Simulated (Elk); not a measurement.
## Compton profiles of SnP (I4mm)

```yaml
crystal:
  lattice:
    - [-1.91550, 1.91550, 2.98150]
    - [1.91550, -1.91550, 2.98150]
    - [1.91550, 1.91550, -2.98150]
  atoms:
    - { symbol: Sn, position: [0.00000, 0.00000, 0.00000] }
    - { symbol: P, position: [0.42800, 0.42800, 0.00000] }
```

Conventional cell: a = 3.831 Å, b = 3.831 Å, c = 5.963 Å, α = 90.00°, β = 90.00°, γ = 90.00°. Sn (atom 1) has 5 P at 2.55 to 2.74 Å as nearest neighbours. Around P (atom 2) lie 5 Sn at 2.55 to 2.74 Å.

Unless marked otherwise, the numbers come from PBEsol, all-electron APW+lo in Elk 11.2.3 with local patches, scalar-relativistic. k mesh 10×10×10, Fermi-Dirac smearing of 0.027 eV, RKmax 7.5. Cell and positions are as listed in the database, not relaxed.

The momentum density of the 25 electrons in bands (cores left out) is summed up to 8 bohr⁻¹ and integrated over planes: J(p) = ∬ ρ(p) d²p⊥, in electrons a cell per bohr⁻¹, impulse approximation, no correlation correction.

What are the directional profiles (Cartesian directions)?

| p (bohr⁻¹) | J[x] | J[z] |
| --- | --- | --- |
| 0.00 | 9.216 | 9.218 |
| 0.25 | 8.871 | 8.707 |
| 0.50 | 7.654 | 7.658 |
| 0.75 | 5.699 | 5.942 |
| 1.00 | 3.704 | 3.672 |
| 1.25 | 3.098 | 3.133 |
| 1.50 | 2.727 | 2.721 |
| 1.75 | 2.328 | 2.339 |
| 2.00 | 1.932 | 1.927 |
| 2.25 | 1.576 | 1.556 |
| 2.50 | 1.230 | 1.217 |
| 2.75 | 0.932 | 0.936 |
| 3.00 | 0.708 | 0.716 |
| 3.25 | 0.528 | 0.531 |
| 3.50 | 0.383 | 0.390 |
| 3.75 | 0.276 | 0.273 |
| 4.00 | 0.202 | 0.198 |

How many electrons have |p| along the first direction under 4 bohr⁻¹?

Twice the area under J[x] is 23.18 (the cutoff trims the planes, and the coarse grid in p adds an error of a per cent or so) of 25; the rest lies at higher momentum, in the tails that orthogonality to the cores and any tightly bound shells give, or beyond the cutoff.

Limits of these numbers: this read-out of Elk was held against a second program or published values on a few crystals only; momentum cutoff trims the tails of tight shells; anisotropy of a metal carries mesh noise.

The Elk run behind this (2 atoms in its input, one SCF iteration) needed 3.6 min of wall time on one thread of Arm Neoverse V1. The command was `OMP_NUM_THREADS=1 elk`. The host was shared with other jobs.
